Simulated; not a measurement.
# BaAlSiH (P3m1): convergence with k mesh

Aim: find how far k mesh must go before the results for BaAlSiH settle, at r2SCAN. This setting moves, with any that are tied to it; all else stays.

Everything below comes from runs of the program. Logs are shortened: lines on timing, memory, paths and dates and some standing lists are left out, and cuts for length are marked.

## Step 1: The structure

The structure is trigonal, space group P3m1 (No. 156). The conventional cell has a = 4.334 Å, b = 4.334 Å, c = 5.263 Å, α = 90.00°, β = 90.00°, γ = 120.00°. Around Ba (site symmetry 3m) lie 3 H at 2.60 Å. Si (site symmetry 3m) is surrounded by 3 Al at 2.54 Å. Al (site symmetry 3m) is surrounded by 1 H at 1.74 Å. H (site symmetry 3m) has 1 Al at 1.74 Å as nearest neighbours.

The cell comes from a database or a generator and needn't be the stable form of this composition.

## Step 2: With k mesh 2 × 2 × 2

input.yaml reads:

```yaml
crystal:
  lattice:
    - [4.3342275204, 0.0, 0.0]
    - [-2.1671137602, 3.7535511384, 0.0]
    - [0.0, 0.0, 5.262552]
  atoms:
    - { symbol: Ba, position: [0.0, 0.0, 0.000436] }
    - { symbol: Si, position: [0.3333333333, 0.6666666667, 0.542307] }
    - { symbol: Al, position: [0.6666666667, 0.3333333333, 0.465248] }
    - { symbol: H, position: [0.6666666667, 0.3333333333, 0.13491] }
hamiltonian:
  xc: r2scan
  pseudopotentials: { kind: nc_fr, accuracy: standard }
magnetization:
  noncollinear: true
  spin_orbit: true
kpoints:
  mp_grid: { grid: [2, 2, 2] }
scf:
  occupations: { method: fermi_dirac, width: 0.1 }
output:
  forces: true
  stress: true
  eigenvalues: true
```

Potentials or basis: PseudoDojo standard (PBE files).

Command:

```console
$ dft run input.yaml --threads 2 --pin off --max-ram 5632MiB --backend cpu --events-out ev --progress --plain --runs-dir out
```

It took 5 s on 2 threads of Intel Xeon 6975P-C (Granite Rapids), shared host; peak memory 1.1 GiB.

Results:

* Free energy: -968.2050 eV
* Pressure: -0.6 GPa
* Largest force: 0.589 eV/Å
* Band gap on the k mesh: 0.88 eV, indirect (least direct gap 1.35 eV)

## Step 3: With k mesh 3 × 3 × 2

Changes to input.yaml since step 2:

```diff
@@ -17,3 +17,3 @@
 kpoints:
-  mp_grid: { grid: [2, 2, 2] }
+  mp_grid: { grid: [3, 3, 2] }
 scf:
```

Potentials or basis: PseudoDojo standard (PBE files).

Command:

```console
$ dft run input.yaml --threads 2 --pin off --max-ram 5632MiB --backend cpu --events-out ev --progress --plain --runs-dir out
```

It took 6.7 s on 2 threads of Intel Xeon 6975P-C (Granite Rapids), shared host; peak memory 1.1 GiB.

What came out:

```
Free energy            : -968.9607 eV
Pressure               : -0.6 GPa
Largest force          : 0.044 eV/Å
Band gap on the k mesh : 1.36 eV, indirect (least direct gap 1.82 eV)
```

## Step 4: With k mesh 4 × 4 × 3

Changes to input.yaml since step 3:

```diff
@@ -17,3 +17,3 @@
 kpoints:
-  mp_grid: { grid: [3, 3, 2] }
+  mp_grid: { grid: [4, 4, 3] }
 scf:
```

Command:

```console
$ dft run input.yaml --threads 2 --pin off --max-ram 5632MiB --backend cpu --events-out ev --progress --plain --runs-dir out
```

It took 9.4 s on 2 threads of Intel Xeon 6975P-C (Granite Rapids), shared host; peak memory 1.1 GiB.

What came out:

* Free energy: -969.1201 eV
* Pressure: -0.5 GPa
* Largest force: 0.085 eV/Å
* Band gap on the k mesh: 1.07 eV, indirect (least direct gap 1.37 eV)

## Step 5: With k mesh 5 × 5 × 4

Changes to input.yaml since step 4:

```diff
@@ -17,3 +17,3 @@
 kpoints:
-  mp_grid: { grid: [4, 4, 3] }
+  mp_grid: { grid: [5, 5, 4] }
 scf:
```

Command:

```console
$ dft run input.yaml --threads 2 --pin off --max-ram 5632MiB --backend cpu --events-out ev --progress --plain --runs-dir out
```

It took 14 s on 2 threads of Intel Xeon 6975P-C (Granite Rapids), shared host; peak memory 1.1 GiB.

Results:

* Free energy: -969.1602 eV
* Pressure: -0.5 GPa
* Largest force: 0.086 eV/Å
* Band gap on the k mesh: 1.05 eV, indirect (least direct gap 1.42 eV)

## Step 6: With k mesh 6 × 6 × 5

Changes to input.yaml since step 5:

```diff
@@ -17,3 +17,3 @@
 kpoints:
-  mp_grid: { grid: [5, 5, 4] }
+  mp_grid: { grid: [6, 6, 5] }
 scf:
```

Potentials or basis: PseudoDojo standard (PBE files).

Command:

```console
$ dft run input.yaml --threads 2 --pin off --max-ram 5632MiB --backend cpu --events-out ev --progress --plain --runs-dir out
```

Run time: 22 s. Hardware: 2 threads of Intel Xeon 6975P-C (Granite Rapids), shared host; peak memory 1.2 GiB.

Results (log left out):

| Property | Result |
| --- | --- |
| Free energy | -969.1731 eV |
| Pressure | -0.5 GPa |
| Largest force | 0.086 eV/Å |
| Band gap on the k mesh | 1.02 eV, indirect (least direct gap 1.38 eV) |

## Step 7: With k mesh 8 × 8 × 6

Changes to input.yaml since step 6:

```diff
@@ -17,3 +17,3 @@
 kpoints:
-  mp_grid: { grid: [6, 6, 5] }
+  mp_grid: { grid: [8, 8, 6] }
 scf:
```

Command:

```console
$ dft run input.yaml --threads 2 --pin off --max-ram 5632MiB --backend cpu --events-out ev --progress --plain --runs-dir out
```

It took 36 s on 2 threads of Intel Xeon 6975P-C (Granite Rapids), shared host; peak memory 1.4 GiB.

It converged, with:

* Free energy: -969.1788 eV
* Pressure: -0.5 GPa
* Largest force: 0.088 eV/Å
* Band gap on the k mesh: 0.94 eV, indirect (least direct gap 1.35 eV)

## Step 8: With k mesh 10 × 10 × 7

Changes to input.yaml since step 7:

```diff
@@ -17,3 +17,3 @@
 kpoints:
-  mp_grid: { grid: [8, 8, 6] }
+  mp_grid: { grid: [10, 10, 7] }
 scf:
```

Command:

```console
$ dft run input.yaml --threads 2 --pin off --max-ram 5632MiB --backend cpu --events-out ev --progress --plain --runs-dir out
```

Wall time 56 s (2 threads of Intel Xeon 6975P-C (Granite Rapids), shared host); peak memory 1.6 GiB.

It converged, with:

```yaml
Free_energy: -969.1796 eV
Pressure: -0.5 GPa
Largest_force: 0.088 eV/Å
Band_gap_on_the_k_mesh: 0.98 eV, indirect (least direct gap 1.32 eV)
```

## Step 9: With k mesh 12 × 12 × 8

Changes to input.yaml since step 8:

```diff
@@ -17,3 +17,3 @@
 kpoints:
-  mp_grid: { grid: [10, 10, 7] }
+  mp_grid: { grid: [12, 12, 8] }
 scf:
```

Potentials or basis: PseudoDojo standard (PBE files).

Command:

```console
$ dft run input.yaml --threads 2 --pin off --max-ram 5632MiB --backend cpu --events-out ev --progress --plain --runs-dir out
```

Log:

```text
Warning: hamiltonian.xc reads the kinetic-energy density τ on the library's norm-conserving files, and those of Ba, Si, Al, H were made for PBE. This build holds files of Ba, Si, Al, H that were made for r²SCAN, which a deck under this functional can read where it names no table (hamiltonian.pseudopotentials.accuracy or source), types no xc_functional and has no exact exchange, max_exx_coeff or level of output.embedding that keeps them out. To compare such runs, type hamiltonian.pseudopotentials: {kind: paw, frozen_core: stored} on both or, where PAW refuses one, {kind: nc, accuracy: standard}
Warning: RAYON_NUM_THREADS=2 ignored (pool sized by the plan → 2); use --threads N
Engine: dft, x86_64-unknown-linux-gnu
Pseudopotentials: kind: nc_fr
Pseudopotential: Ba, nc_fr, valence charge 10, recommended cutoff 770 eV (normal), Ba.nc_fr.paw (PseudoDojo's, or run here from an input of PseudoDojo's; its table is named by hamiltonian.pseudopotentials.accuracy)
Pseudopotential: Si, nc_fr, valence charge 4, recommended cutoff 489.804952 eV (normal), Si.nc_fr.paw (PseudoDojo's, or run here from an input of PseudoDojo's; its table is named by hamiltonian.pseudopotentials.accuracy)
Pseudopotential: Al, nc_fr, valence charge 3, recommended cutoff 544.227725 eV (normal), Al.nc_fr.paw (PseudoDojo's, or run here from an input of PseudoDojo's; its table is named by hamiltonian.pseudopotentials.accuracy)
Pseudopotential: H, nc_fr, valence charge 1, recommended cutoff 979.609905 eV (normal), H.nc_fr.paw (PseudoDojo's, or run here from an input of PseudoDojo's; its table is named by hamiltonian.pseudopotentials.accuracy)
Functional definition: r2SCAN
  parameter k0 = 0.174
  parameter k1 = 0.065
  parameter a1 = 4.9479
  exchange = r2scan_x(k0 = k0, k1 = k1, a1 = a1)
  correlation = r2scan_c
non-collinear run that drives no moment, with spin-orbit: no starting moment large enough to seed its density (crystal.atoms[].spin), no starting occupations that ask for one, no magnetisation constraint and no magnetic field, so the semilocal B_xc is pinned to zero
Crystal: 4 atoms, lattice volume = 85.615 Å³
Basis set: ecut = 979.609905 eV, 5943 PW (Γ), exchange–correlation on 180×180×216 points (64 copies of the dense FFT grid, shifted against one another)
Bands: 26, of which v1, the nominal top of the filled ones, is band 18 counted from 1 (17 counted from 0)
Symmetry: 6 space group operations + 6 with time reversal
Magnetic group: BNS 156.50 (UNI 1280), of the structure as read, at distance tolerance 4.4e-5 Å
k-points: 131 of 1152 (time reversal used)
Projection manifold: j_resolved (fully-relativistic pseudo-atomic orbitals)
Non-local potential: Ba, projectors of the file, l = 0: 2, l = 1: 4, l = 2: 4, l = 3: 4
Non-local potential: Si, projectors of the file, l = 0: 2, l = 1: 4, l = 2: 4
Non-local potential: Al, projectors of the file, l = 0: 2, l = 1: 4, l = 2: 4
Non-local potential: H, projectors of the file, l = 0: 2, l = 1: 2
Initial density: superposition of atomic densities (chi_scale 0.1, normalization cell, long waves kept (reshape's long-wave potential 0.00 eV rms))
Initial wavefunctions: pseudopotential atomic-orbital guess
Functional: x = r2scan, c = r2scan; τ floored in thin density (d = 2e-4 eV/Å³)
SCF iter   1: F=—  HF=-969.319010 eV  |F-HF|=—  |Δ(HF+E_count)|=         —  Δρ=3.55e-2  dr2=1.20e0  dr2_τ=5.02e-3  dr2_m=0.00e0 (ungated)  ethr=3.10e-3  |M|=0.00e0 ∫|m|=0.00e0 μB  |m|>n=0.0e0 m-floor=0.0e0 τ_xc=0.0e0  β_m=0.30  ⟨swp⟩=12.4  Hψ=27733  notcnv=0
preconditioner: auto → Resta (q_TF=auto, 2.104 Å⁻¹)  ε∞=3.3  [insulator: Δε(μ)=0.863 eV  Ē_g=10.578 eV  σ=0.100 eV  W_gap=0.97  n_scr=20 (ndim 8)  ℏωp=16.1 eV  f_vac=0.000  D(μ)=0.01/eV (n_scr^D=0)  ε∞_Penn≈3.3]
spin=Noncollinear: Resta preconditioning applied to the charge; magnetization (m_x, m_y, m_z) channels mix plain (no charge-response kernel on spin).
SCF iter   2: F=—  HF=-969.260230 eV  |F-HF|=—  |Δ(HF+E_count)|=   5.88e-2  Δρ=2.53e-2  dr2=6.24e-1  dr2_τ=1.35e-3  dr2_m=0.00e0 (ungated)  ethr=3.10e-3  |M|=0.00e0 ∫|m|=0.00e0 μB  |m|>n=0.0e0 m-floor=0.0e0 τ_xc=0.0e0  β_m=0.65  ⟨swp⟩=2.2  Hψ=5538  notcnv=0  defer=75
SCF iter   3: F=—  HF=-969.176682 eV  |F-HF|=—  |Δ(HF+E_count)|=   8.35e-2  Δρ=3.45e-3  dr2=8.84e-3  dr2_τ=9.45e-5  dr2_m=0.00e0 (ungated)  ethr=3.10e-3  |M|=0.00e0 ∫|m|=0.00e0 μB  |m|>n=0.0e0 m-floor=0.0e0 τ_xc=0.0e0  β_m=0.80  ⟨swp⟩=3.1  Hψ=6304  notcnv=0  defer=75
SCF iter   4: F=—  HF=-969.179419 eV  |F-HF|=—  |Δ(HF+E_count)|=   2.74e-3  Δρ=9.07e-4  dr2=9.32e-4  dr2_τ=1.09e-5  dr2_m=0.00e0 (ungated)  ethr=4.91e-5  |M|=0.00e0 ∫|m|=0.00e0 μB  |m|>n=0.0e0 m-floor=0.0e0 τ_xc=0.0e0  β_m=0.87  ⟨swp⟩=2.8  Hψ=7763  notcnv=0  defer=97
SCF iter   5: F=—  HF=-969.179757 eV  |F-HF|=—  |Δ(HF+E_count)|=   3.39e-4  Δρ=2.02e-4  dr2=3.36e-5  dr2_τ=7.94e-7  dr2_m=0.00e0 (ungated)  ethr=5.18e-6  |M|=0.00e0 ∫|m|=0.00e0 μB  |m|>n=0.0e0 m-floor=0.0e0 τ_xc=0.0e0  β_m=0.94  ⟨swp⟩=2.5  Hψ=5059  notcnv=0  defer=97
SCF iter   6: F=—  HF=-969.179779 eV  |F-HF|=—  |Δ(HF+E_count)|=   2.10e-5  Δρ=5.15e-5  dr2=3.11e-6  dr2_τ=3.21e-8  dr2_m=0.00e0 (ungated)  ethr=1.87e-7  |M|=0.00e0 ∫|m|=0.00e0 μB  |m|>n=0.0e0 m-floor=0.0e0 τ_xc=0.0e0  β_m=0.97  ⟨swp⟩=2.9  Hψ=6309  notcnv=0  defer=97
SCF iter   7: F=-969.179780 eV  HF=-969.179780 eV  |F-HF|=1.50e-8  |Δ(HF+E_count)|=   1.02e-6  Δρ=6.72e-6  dr2=3.34e-8  dr2_τ=6.24e-10  dr2_m=0.00e0 (ungated)  ethr=5.56e-10  |M|=0.00e0 ∫|m|=0.00e0 μB  |m|>n=0.0e0 m-floor=0.0e0 τ_xc=0.0e0  ⟨swp⟩=12.3  Hψ=25700  notcnv=0
SCF 1 converged in 7 iterations: F = -969.179780 eV  dr2 = 3.34e-8
SCF converged after 7 iterations
Magnetization: |M| = 0.0000 μB,  M = (+0.0000, +0.0000, +0.0000) μB
Absolute magnetization: 0.0000 μB (∫|m|)
  site 0: m = (+0.0000, +0.0000, +0.0000) μB, |m| = 0.0000 μB  (R = 1.07 Å)
  site 1: m = (+0.0000, +0.0000, +0.0000) μB, |m| = 0.0000 μB  (R = 1.05 Å)
  site 2: m = (+0.0000, +0.0000, +0.0000) μB, |m| = 0.0000 μB  (R = 0.72 Å)
  site 3: m = (+0.0000, +0.0000, +0.0000) μB, |m| = 0.0000 μB  (R = 0.72 Å)
Free energy (F): -969.179780 eV
Harris-Foulkes:  -969.179780 eV  (|F-HF|=1.50e-8)
Internal energy: -969.179149 eV  (E = F + TS)
E sigma→0 (E₀):  -969.179464 eV
Entropy (-TS):   -0.000631 eV (-0.158 meV/atom)
Fermi energy:    7.214079 eV
--- Per-component energies (eV) ---
  E_band       = -49.698691
  E_kinetic    = 257.350627
  E_local      = -407.254976  (includes V_loc(G=0)·N_el)
  E_nonlocal   = 131.615271
  E_hartree    = 103.084029
  E_xc         = -271.908186
  E_vxc        = -249.383401  (∫ρ·V_xc dr)
  E_vtau       = 11.806940  (kinetic-family band-sum trace: ∫τ·v_τ [+ j·A + Jᵃ·Aᵃ] dr)
  E_ewald      = -782.065913
  E_smearing   = -0.000631  (= −TS)
  E_closure    = -0.000000  (closes the sum)
  Σ components = -969.179780   (vs F -969.179780, Δ=0.00e0)
--- Forces (eV/Å), atoms counted from 1 ---
  atom   1  Ba    -0.00000000    -0.00000000     0.03646106
  atom   2  Si    -0.00000000    -0.00000000     0.06870162
  atom   3  Al     0.00000000     0.00000000    -0.08804287
  atom   4  H     -0.00000000    -0.00000000    -0.01713859
  max |Σ_I F_I| component: 1.88e-5 eV/Å
--- Stress (GPa, compression-positive) ---
       -0.574110       0.000000       0.000000
        0.000000      -0.574110       0.000000
        0.000000       0.000000      -0.374466
  P = ⅓ Tr σ = -0.5076 GPa (-5.076 kbar)
--- Band table (eV; the first three rows and the last of 131) ---
  k-point 0: bands = ["-21.5562", "-21.5562", "-7.6115", "-7.6115", "-5.6657", "-5.6657", "-5.4061", "-5.4061", "-2.4186", "-2.4186", "2.4505", "2.4505", "6.0243", "6.0243", "6.3453", "6.3453", "6.3569", "6.3569", "8.2578", "8.2578", "10.1382", "10.1382", "10.1761", "10.1761", "11.2253", "11.2253"]
  k-point 1: bands = ["-21.5558", "-21.5558", "-7.6205", "-7.6205", "-5.6973", "-5.6973", "-5.4048", "-5.4048", "-2.3072", "-2.3072", "2.3093", "2.3093", "6.1162", "6.1162", "6.3832", "6.3832", "6.3953", "6.3967", "8.3283", "8.3283", "9.8029", "9.8029", "9.8229", "9.8517", "10.8840", "10.9346"]
  k-point 2: bands = ["-21.5548", "-21.5548", "-7.6426", "-7.6426", "-5.7670", "-5.7670", "-5.4017", "-5.4017", "-2.0263", "-2.0263", "1.9630", "1.9630", "6.3460", "6.3460", "6.4822", "6.4822", "6.4969", "6.4993", "8.5133", "8.5133", "9.3268", "9.3268", "9.3375", "9.3653", "10.3169", "10.3501"]
  k-point 130: bands = ["-21.4999", "-21.4999", "-7.8343", "-7.7709", "-5.9748", "-5.8150", "-5.8082", "-5.7576", "-0.3238", "-0.3236", "0.6063", "0.6481", "3.5816", "3.7244", "4.4293", "4.4468", "6.2855", "6.4176", "10.2103", "10.2110", "11.0740", "11.1244", "11.4277", "11.4592", "11.7998", "11.8148"]
```

Wall time 91 s (2 threads of Intel Xeon 6975P-C (Granite Rapids), shared host); peak memory 2 GiB.

Results:

```
Free energy            : -969.1798 eV
Pressure               : -0.5 GPa
Largest force          : 0.088 eV/Å
Band gap on the k mesh : 0.94 eV, indirect (least direct gap 1.32 eV)
```

## Step 10: Summary

```
     k mesh  energy less the tightest run, at zero smearing (meV/atom)  pressure (GPa)  largest force (eV/Å)  gap on the mesh (eV)  SCF cycles  CPU time (s)  peak memory (GiB)
  2 × 2 × 2                                                     244.73           -0.57                 0.589                 0.883           7           9.8                1.1
  3 × 3 × 2                                                      54.79           -0.58                 0.044                 1.363           7            13                1.1
  4 × 4 × 3                                                      14.98           -0.55                 0.085                 1.075           7            18                1.1
  5 × 5 × 4                                                       4.92           -0.53                 0.086                 1.052           7            28                1.1
  6 × 6 × 5                                                       1.69           -0.52                 0.086                 1.018           7            43                1.2
  8 × 8 × 6                                                       0.25           -0.51                 0.088                 0.941           7            71                1.4
10 × 10 × 7                                                       0.04           -0.51                 0.088                 0.982           7           110                1.6
12 × 12 × 8                                                       0.00           -0.51                 0.088                 0.941           7           180                  2
```

Against the tightest run, the energy stays within 1 meV/atom from 8 × 8 × 6 on; the pressure stays within 0.1 GPa from 2 × 2 × 2 on; the largest force stays within 0.005 eV/Å from 4 × 4 × 3 on. Not settled before the last step: the gap on the mesh (to 0.01 eV). Meshes of other sizes hit other points, so gaps and Fermi surfaces needn't settle smoothly. The tightest run that finished is the yardstick and may itself not be fully converged.

Caveats: the meta-GGA runs on potentials made for a GGA; the potentials were made for another functional, which shifts forces and pressure.
